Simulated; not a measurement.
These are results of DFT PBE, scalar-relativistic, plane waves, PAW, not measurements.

Plane waves to 420 eV, a k mesh through Γ of 9×9×6 on the computed 4-atom cell and Gaussian smearing (0.02 eV); no spin polarisation.

```xyz
4
Lattice="3.2128 0.0000 0.0000 -1.6064 2.7824 0.0000 0.0000 0.0000 5.0627" Properties=species:S:1:pos:R:3 pbc="T T T"
Mg    0.0000    1.8549    2.5149
Zn    1.6064    0.9275    0.0161
O     0.0000    1.8549    4.4690
O     1.6064    0.9275    1.9711
```

Question: Is this geometry at equilibrium? Which atom feels the largest force?

Answer: It isn't. Atom 4 (O) feels (0.00, 0.00, 0.10) eV/Å, 0.096 eV/Å in size.

Question: Give all forces and the stress.

Answer:
```
atom Fx Fy Fz
 Mg1  0.000  0.000  -0.019
 Zn2  0.000  0.000  -0.011
  O3  0.000  0.000  -0.066
  O4  0.000  0.000   0.096
```
Stress (GPa, compression positive):
```
11.80  0.00  0.00
 0.00 11.80  0.00
 0.00  0.00 11.01
```

The PBE single point behind this (4 atoms in its input) took 2.8 s of wall time on one thread (processor not recorded). The program was a development build.
